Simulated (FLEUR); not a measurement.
# MnRh (Pm-3m) in FLEUR: notebook

Runs on MnRh. Level: SCAN. Tasks: band structure, equation of state.

Everything below comes from runs of FLEUR MaX-R8.1 (later development tree). Logs are shortened: lines on timing, memory, paths and dates and some standing lists are left out, and cuts for length are marked.

## 1. The structure

Symmetry: Pm-3m, No. 221, cubic system. The conventional cell has a = 3.044 Å, b = 3.044 Å, c = 3.044 Å, α = 90.00°, β = 90.00°, γ = 90.00°. Rh (site symmetry m-3m) has 8 Mn at 2.64 Å as nearest neighbours. Mn (site symmetry m-3m) has 8 Rh at 2.64 Å as nearest neighbours.

## 2. Band structure, SCAN, collinear spin, ferromagnetic start

Contents of inp.xml:

```xml
<?xml version="1.0" encoding="UTF-8" standalone="no"?>
<fleurInput fleurInputVersion="0.39">
   <comment>
      MnRh                                                                                                
   </comment>
   <calculationSetup>
      <cutoffs Kmax="4.62" Gmax="14.3" GmaxXC="14.3" numbands="0"/>
      <scfLoop itmax="80" minDistance="0.0001" maxIterBroyd="30" imix="Anderson" alpha="0.05" precondParam="0.0" spinf="2.0" sdNocoIR="T"/>
      <coreElectrons ctail="F" frcor="F" kcrel="0" coretail_lmax="0"/>
      <xcFunctional name="LibXC" relativisticCorrections="F">
         <LibXCName exchange="mgga_x_scan" correlation="mgga_c_scan"/>
         <AuxGGA exchange="117" correlation="130"/>
      </xcFunctional>
      <magnetism jspins="2"/>
      <soc l_soc="F" theta="0.0" phi="0.0" spav="F"/>
      <expertModes spex="0" secvar="F"/>
      <geometryOptimization l_f="F" forcealpha="1.0" forcemix="BFGS" epsdisp="0.00001" epsforce="0.00001"/>
      <ldaU l_linMix="F" mixParam="0.05" spinf="1.0"/>
   </calculationSetup>
   <cell>
      <bzIntegration valenceElectrons="32.0" mode="hist" fermiSmearingEnergy="0.00183747">
         <kPointListSelection listName="default-1"/>
         <!-- k-points included here -->
         <xi:include xmlns:xi="http://www.w3.org/2001/XInclude" href="kpts.xml"> </xi:include>
      </bzIntegration>
      <!-- symmetry operations included here -->
[... 37 lines left out ...]
         <lo type="SCLO" l="0" n="3" eDeriv="0"/>
         <lo type="SCLO" l="1" n="3" eDeriv="0"/>
         <lo type="SCLO" l="1" n="3" eDeriv="1"/>
         <lo type="SCLO" l="2" n="3" eDeriv="2"/>
         <lo type="SCLO" l="3" n="4" eDeriv="2"/>
      </species>
   </atomSpecies>
   <atomGroups>
      <atomGroup species="Rhodium (R.601">
         <relPos label="                   1">1.000/2.000 1.000/2.000 1.000/2.000</relPos>
         <force calculate="T" relaxXYZ="TTT"/>
      </atomGroup>
      <atomGroup species="Manganese 4.000">
         <relPos label="                   2">.0000000000 .0000000000 .0000000000</relPos>
         <force calculate="T" relaxXYZ="TTT"/>
      </atomGroup>
   </atomGroups>
   <output dos="F" band="F" slice="F">
      <checks vchk="F" cdinf="F"/>
      <bandDOS minEnergy="-.5*Htr" maxEnergy="0.5*Htr" sigma="0.015" storeEVData="T"/>
      <vacuumDOS vacdos="F" integ="F" star="F" nstars="0" locx1="0.0" locy1="0.0" locx2="0.0" locy2="0.0" nstm="0" tworkf="0.0"/>
      <unfoldingBand unfoldBand="F" supercellX="1" supercellY="1" supercellZ="1"/>
      <plotting iplot="0" polar="F">
         <plot TwoD="T" vec1="  1.0  0.0  0.0" vec2="  0.0  1.0  0.0" vec3="  0.0  0.0  1.0" zero="  0.0  0.0  0.0" file="plot"/>
      </plotting>
      <chargeDensitySlicing numkpt="0" minEigenval="0.0" maxEigenval="0.0" nnne="0" pallst="F"/>
      <specialOutput eonly="F"/>
      <moessbauerParams electricFieldGradient="T" isomerShift="T" coreHyperfine="T" valenceHyperfine="T"/>
      <magneticCircularDichroism mcd="F" energyLo="-10.0" energyUp="0.0"/>
   </output>
  <!-- We include the file relax.xml here to enable relaxations (see documentation) -->
  <xi:include xmlns:xi="http://www.w3.org/2001/XInclude" href="relax.xml"> <xi:fallback/> </xi:include>
</fleurInput>
```

Contents of crystal.txt:

```
MnRh
&input cartesian=F /
3.0440000000  0.0000000000  0.0000000000
0.0000000000  3.0440000000  0.0000000000
0.0000000000  0.0000000000  3.0440000000
1.8897261246
1.0 1.0 1.0

2
45 0.5000000000  0.5000000000  0.5000000000 : 0.601
25 0.0000000000  0.0000000000  0.0000000000 : 4.000

&kpt div1=9 div2=9 div3=9 gamma=T /
```

Contents of inp.xml (bands):

```
<?xml version="1.0" encoding="UTF-8" standalone="no"?>
<fleurInput fleurInputVersion="0.39">
   <comment>
      MnRh                                                                                                
   </comment>
   <calculationSetup>
      <cutoffs Kmax="4.62" Gmax="14.3" GmaxXC="14.3" numbands="0"/>
      <scfLoop itmax="80" minDistance="0.0001" maxIterBroyd="30" imix="Anderson" alpha="0.05" precondParam="0.0" spinf="2.0" sdNocoIR="T"/>
      <coreElectrons ctail="F" frcor="F" kcrel="0" coretail_lmax="0"/>
      <xcFunctional name="LibXC" relativisticCorrections="F">
         <LibXCName exchange="mgga_x_scan" correlation="mgga_c_scan"/>
         <AuxGGA exchange="117" correlation="130"/>
      </xcFunctional>
      <magnetism jspins="2"/>
      <soc l_soc="F" theta="0.0" phi="0.0" spav="F"/>
      <expertModes spex="0" secvar="F"/>
      <geometryOptimization l_f="F" forcealpha="1.0" forcemix="BFGS" epsdisp="0.00001" epsforce="0.00001"/>
      <ldaU l_linMix="F" mixParam="0.05" spinf="1.0"/>
   </calculationSetup>
   <cell>
      <bzIntegration valenceElectrons="32.0" mode="hist" fermiSmearingEnergy="0.00183747">
         <kPointListSelection listName="path-1"/>
         <!-- k-points included here -->
         <xi:include xmlns:xi="http://www.w3.org/2001/XInclude" href="kpts.xml"> </xi:include>
      </bzIntegration>
      <!-- symmetry operations included here -->
      <xi:include xmlns:xi="http://www.w3.org/2001/XInclude" href="sym.xml"> </xi:include>
[... 36 lines left out ...]
         <lo type="SCLO" l="0" n="3" eDeriv="0"/>
         <lo type="SCLO" l="1" n="3" eDeriv="0"/>
         <lo type="SCLO" l="1" n="3" eDeriv="1"/>
         <lo type="SCLO" l="2" n="3" eDeriv="2"/>
         <lo type="SCLO" l="3" n="4" eDeriv="2"/>
      </species>
   </atomSpecies>
   <atomGroups>
      <atomGroup species="Rhodium (R.601">
         <relPos label="                   1">1.000/2.000 1.000/2.000 1.000/2.000</relPos>
         <force calculate="T" relaxXYZ="TTT"/>
      </atomGroup>
      <atomGroup species="Manganese 4.000">
         <relPos label="                   2">.0000000000 .0000000000 .0000000000</relPos>
         <force calculate="T" relaxXYZ="TTT"/>
      </atomGroup>
   </atomGroups>
   <output dos="F" band="T" slice="F">
      <checks vchk="F" cdinf="F"/>
      <bandDOS minEnergy="-.5*Htr" maxEnergy="0.5*Htr" sigma="0.015" storeEVData="T"/>
      <vacuumDOS vacdos="F" integ="F" star="F" nstars="0" locx1="0.0" locy1="0.0" locx2="0.0" locy2="0.0" nstm="0" tworkf="0.0"/>
      <unfoldingBand unfoldBand="F" supercellX="1" supercellY="1" supercellZ="1"/>
      <plotting iplot="0" polar="F">
         <plot TwoD="T" vec1="  1.0  0.0  0.0" vec2="  0.0  1.0  0.0" vec3="  0.0  0.0  1.0" zero="  0.0  0.0  0.0" file="plot"/>
      </plotting>
      <chargeDensitySlicing numkpt="0" minEigenval="0.0" maxEigenval="0.0" nnne="0" pallst="F"/>
      <specialOutput eonly="F"/>
      <moessbauerParams electricFieldGradient="T" isomerShift="T" coreHyperfine="T" valenceHyperfine="T"/>
      <magneticCircularDichroism mcd="F" energyLo="-10.0" energyUp="0.0"/>
   </output>
  <!-- We include the file relax.xml here to enable relaxations (see documentation) -->
  <xi:include xmlns:xi="http://www.w3.org/2001/XInclude" href="relax.xml"> <xi:fallback/> </xi:include>
</fleurInput>
```

Potentials or basis: all-electron, FLAPW.

Started as:

```bash
$ inpgen -f crystal.txt -profile fastHighL
$ # inp.xml edited to the form shown
$ fleur_MPI
$ fleur_MPI   # second run, on inp.xml (bands)
```

The log of the run:

```text
Welcome to FLEUR        (www.flapw.de)
      MaX-Release 8.1          (www.max-centre.eu)
 func_ids         267         263         267         263
 MetaGGA potential functional detected - V_tau will be computed
 Auxiliary Potential for radial basis: exchange=         117  correlation=         130
The functional 'SCAN exchange of Sun, Ruzsinszky, and Perdew' is an exchange functional, it belongs to the 'MGGA' family and is defined in the reference(s):
[1] J. Sun, A. Ruzsinszky, and J. P. Perdew.,  Phys. Rev. Lett. 115, 036402 (2015)
The functional 'SCAN correlation of Sun, Ruzsinszky, and Perdew' is a correlation functional, it belongs to the 'MGGA' family and is defined in the reference(s):
[1] J. Sun, A. Ruzsinszky, and J. P. Perdew.,  Phys. Rev. Lett. 115, 036402 (2015)
 Using same functional for VXC and EXC

 ========== k-point set info ==========
 Selected k-point list: default-1
 k-point list type: mesh
 9 x 9 x 9
 Number of k points: 35

 ------------Calculation Setup---------------------------
 Number of MPI-tasks      :            1
 Number of PE/node        :            1
 Number of OMP-threads    :            1
 Most efficient MPI parallelization for:
           1           5           7          35
 Additional eigenvalue parallelization possible
 Number of basis functions:          398
 Approximate size of matrices (H+S) per k-point:         0.002 GB
 --------------------------------------------------------
The functional 'Hammer, Hansen, and Norskov' is an exchange functional, it belongs to the 'GGA' family and is defined in the reference(s):
[1] B. Hammer, L. B. Hansen, and J. K. Nørskov.,  Phys. Rev. B 59, 7413 (1999)
The functional 'Perdew, Burke & Ernzerhof' is a correlation functional, it belongs to the 'GGA' family and is defined in the reference(s):
[1] J. P. Perdew, K. Burke, and M. Ernzerhof.,  Phys. Rev. Lett. 77, 3865 (1996)
[2] J. P. Perdew, K. Burke, and M. Ernzerhof.,  Phys. Rev. Lett. 78, 1396 (1997)
 Using same functional for VXC and EXC
 Using auxiliary GGA potential for the first iteration of MetaGGA calculation.
 Reset of history
 Reset of history
 Iteration:     1   Distance:      40.18407607 me/bohr^3
The functional 'Hammer, Hansen, and Norskov' is an exchange functional, it belongs to the 'GGA' family and is defined in the reference(s):
[1] B. Hammer, L. B. Hansen, and J. K. Nørskov.,  Phys. Rev. B 59, 7413 (1999)
The functional 'Perdew, Burke & Ernzerhof' is a correlation functional, it belongs to the 'GGA' family and is defined in the reference(s):
[1] J. P. Perdew, K. Burke, and M. Ernzerhof.,  Phys. Rev. Lett. 77, 3865 (1996)
[2] J. P. Perdew, K. Burke, and M. Ernzerhof.,  Phys. Rev. Lett. 78, 1396 (1997)
 Using same functional for VXC and EXC
 Iteration:     2   Distance:      33.56464324 me/bohr^3
The functional 'Hammer, Hansen, and Norskov' is an exchange functional, it belongs to the 'GGA' family and is defined in the reference(s):
[1] B. Hammer, L. B. Hansen, and J. K. Nørskov.,  Phys. Rev. B 59, 7413 (1999)
The functional 'Perdew, Burke & Ernzerhof' is a correlation functional, it belongs to the 'GGA' family and is defined in the reference(s):
[1] J. P. Perdew, K. Burke, and M. Ernzerhof.,  Phys. Rev. Lett. 77, 3865 (1996)
[2] J. P. Perdew, K. Burke, and M. Ernzerhof.,  Phys. Rev. Lett. 78, 1396 (1997)
 Using same functional for VXC and EXC
 Iteration:     3   Distance:      31.33007974 me/bohr^3
The functional 'Hammer, Hansen, and Norskov' is an exchange functional, it belongs to the 'GGA' family and is defined in the reference(s):
[1] B. Hammer, L. B. Hansen, and J. K. Nørskov.,  Phys. Rev. B 59, 7413 (1999)
The functional 'Perdew, Burke & Ernzerhof' is a correlation functional, it belongs to the 'GGA' family and is defined in the reference(s):
[1] J. P. Perdew, K. Burke, and M. Ernzerhof.,  Phys. Rev. Lett. 77, 3865 (1996)
[2] J. P. Perdew, K. Burke, and M. Ernzerhof.,  Phys. Rev. Lett. 78, 1396 (1997)
 Using same functional for VXC and EXC
 Iteration:     4   Distance:      20.80768223 me/bohr^3
The functional 'Hammer, Hansen, and Norskov' is an exchange functional, it belongs to the 'GGA' family and is defined in the reference(s):
[1] B. Hammer, L. B. Hansen, and J. K. Nørskov.,  Phys. Rev. B 59, 7413 (1999)
The functional 'Perdew, Burke & Ernzerhof' is a correlation functional, it belongs to the 'GGA' family and is defined in the reference(s):
[1] J. P. Perdew, K. Burke, and M. Ernzerhof.,  Phys. Rev. Lett. 77, 3865 (1996)
[2] J. P. Perdew, K. Burke, and M. Ernzerhof.,  Phys. Rev. Lett. 78, 1396 (1997)
 Using same functional for VXC and EXC
 Iteration:     5   Distance:       8.99130228 me/bohr^3
The functional 'Hammer, Hansen, and Norskov' is an exchange functional, it belongs to the 'GGA' family and is defined in the reference(s):
[1] B. Hammer, L. B. Hansen, and J. K. Nørskov.,  Phys. Rev. B 59, 7413 (1999)
The functional 'Perdew, Burke & Ernzerhof' is a correlation functional, it belongs to the 'GGA' family and is defined in the reference(s):
[1] J. P. Perdew, K. Burke, and M. Ernzerhof.,  Phys. Rev. Lett. 77, 3865 (1996)
[2] J. P. Perdew, K. Burke, and M. Ernzerhof.,  Phys. Rev. Lett. 78, 1396 (1997)
 Using same functional for VXC and EXC
 Iteration:     6   Distance:       6.37012513 me/bohr^3
The functional 'Hammer, Hansen, and Norskov' is an exchange functional, it belongs to the 'GGA' family and is defined in the reference(s):
[1] B. Hammer, L. B. Hansen, and J. K. Nørskov.,  Phys. Rev. B 59, 7413 (1999)
The functional 'Perdew, Burke & Ernzerhof' is a correlation functional, it belongs to the 'GGA' family and is defined in the reference(s):
[1] J. P. Perdew, K. Burke, and M. Ernzerhof.,  Phys. Rev. Lett. 77, 3865 (1996)
[2] J. P. Perdew, K. Burke, and M. Ernzerhof.,  Phys. Rev. Lett. 78, 1396 (1997)
 Using same functional for VXC and EXC
[... 82 lines left out ...]
[2] J. P. Perdew, K. Burke, and M. Ernzerhof.,  Phys. Rev. Lett. 78, 1396 (1997)
 Using same functional for VXC and EXC
 Iteration:    19   Distance:       0.00161286 me/bohr^3
The functional 'Hammer, Hansen, and Norskov' is an exchange functional, it belongs to the 'GGA' family and is defined in the reference(s):
[1] B. Hammer, L. B. Hansen, and J. K. Nørskov.,  Phys. Rev. B 59, 7413 (1999)
The functional 'Perdew, Burke & Ernzerhof' is a correlation functional, it belongs to the 'GGA' family and is defined in the reference(s):
[1] J. P. Perdew, K. Burke, and M. Ernzerhof.,  Phys. Rev. Lett. 77, 3865 (1996)
[2] J. P. Perdew, K. Burke, and M. Ernzerhof.,  Phys. Rev. Lett. 78, 1396 (1997)
 Using same functional for VXC and EXC
 Iteration:    20   Distance:       0.00086485 me/bohr^3
The functional 'Hammer, Hansen, and Norskov' is an exchange functional, it belongs to the 'GGA' family and is defined in the reference(s):
[1] B. Hammer, L. B. Hansen, and J. K. Nørskov.,  Phys. Rev. B 59, 7413 (1999)
The functional 'Perdew, Burke & Ernzerhof' is a correlation functional, it belongs to the 'GGA' family and is defined in the reference(s):
[1] J. P. Perdew, K. Burke, and M. Ernzerhof.,  Phys. Rev. Lett. 77, 3865 (1996)
[2] J. P. Perdew, K. Burke, and M. Ernzerhof.,  Phys. Rev. Lett. 78, 1396 (1997)
 Using same functional for VXC and EXC
 Iteration:    21   Distance:       0.00012852 me/bohr^3
The functional 'Hammer, Hansen, and Norskov' is an exchange functional, it belongs to the 'GGA' family and is defined in the reference(s):
[1] B. Hammer, L. B. Hansen, and J. K. Nørskov.,  Phys. Rev. B 59, 7413 (1999)
The functional 'Perdew, Burke & Ernzerhof' is a correlation functional, it belongs to the 'GGA' family and is defined in the reference(s):
[1] J. P. Perdew, K. Burke, and M. Ernzerhof.,  Phys. Rev. Lett. 77, 3865 (1996)
[2] J. P. Perdew, K. Burke, and M. Ernzerhof.,  Phys. Rev. Lett. 78, 1396 (1997)
 Using same functional for VXC and EXC
 Iteration:    22   Distance:       0.00017145 me/bohr^3
The functional 'Hammer, Hansen, and Norskov' is an exchange functional, it belongs to the 'GGA' family and is defined in the reference(s):
[1] B. Hammer, L. B. Hansen, and J. K. Nørskov.,  Phys. Rev. B 59, 7413 (1999)
The functional 'Perdew, Burke & Ernzerhof' is a correlation functional, it belongs to the 'GGA' family and is defined in the reference(s):
[1] J. P. Perdew, K. Burke, and M. Ernzerhof.,  Phys. Rev. Lett. 77, 3865 (1996)
[2] J. P. Perdew, K. Burke, and M. Ernzerhof.,  Phys. Rev. Lett. 78, 1396 (1997)
 Using same functional for VXC and EXC
 Iteration:    23   Distance:       0.00003507 me/bohr^3

 ********************************************************************
 Run finished successfully
 Stop message:
   all done
 ********************************************************************
```

It took 2.2 min on 1 thread of Arm Neoverse V1, shared host; peak memory 0.15 GiB.

What came out:

```
Free energy                                           : -161764.9886 eV
Band gap along the path                               : none (metal or under the smearing width)
Net moment                                            : 4.12 μB per cell
Site moments                                          : Rh +0.38; Mn +3.66 μB
Valence electrons inside the program's atomic spheres : Rh 15.86; Mn 13.11 (radii Rh 2.49, Mn 2.12 bohr)
```

Levels at the corners of the path, in eV from the Fermi level:
Spin up:
```tsv
point	band 14	band 15	band 16	band 17	band 18	band 19	band 20	band 21	band 22	band 23
Γ	-2.81	-1.42	-1.42	0.31	0.31	0.31	8.98	8.98	8.98	16.28
X	-2.44	-2.00	-2.00	-1.88	-0.77	-0.57	1.09	14.63	16.09	16.09
M	-1.61	-1.08	-0.31	0.53	0.53	0.67	0.67	7.37	8.19	15.71
Γ	-2.81	-1.42	-1.42	0.31	0.31	0.31	8.98	8.98	8.98	16.28
R	-3.40	-1.75	-1.75	-0.24	-0.24	8.02	8.32	8.32	8.32	9.84
X	-2.44	-2.00	-2.00	-1.88	-0.77	-0.57	1.09	14.63	16.09	16.09
M	-1.61	-1.08	-0.31	0.53	0.53	0.67	0.67	7.37	8.19	15.71
R	-3.40	-1.75	-1.75	-0.24	-0.24	8.02	8.32	8.32	8.32	9.84
```
Spin down:
```csv
point,band 12,band 13,band 14,band 15,band 16,band 17
Γ,-1.41,-1.41,-1.41,2.62,2.62,3.45
X,-2.04,-2.04,-0.81,0.86,1.64,1.64
M,-2.74,0.79,0.89,0.89,1.51,2.84
Γ,-1.41,-1.41,-1.41,2.62,2.62,3.45
R,-0.30,-0.30,-0.30,0.87,0.87,3.83
X,-2.04,-2.04,-0.81,0.86,1.64,1.64
M,-2.74,0.79,0.89,0.89,1.51,2.84
R,-0.30,-0.30,-0.30,0.87,0.87,3.83
```

Core levels (eV from the Fermi level):
```tsv
atom	levels
1 Rh	1s1/2 -23023.6, 2s1/2 -3333.5, 2p1/2 -3085.6, 2p3/2 -2941.0, 3s1/2 -592.2, 3p1/2 -495.2, 3p3/2 -470.4, 3d3/2 -298.9, 3d5/2 -294.0
2 Mn	1s1/2 -6422.0, 2s1/2 -737.5, 2p1/2 -630.3, 2p3/2 -619.9
```

Caveat: the meta-GGA is that of a development version, with a GGA for the radial functions and cores and without core tails.

(Continued in part 2 of 2.)
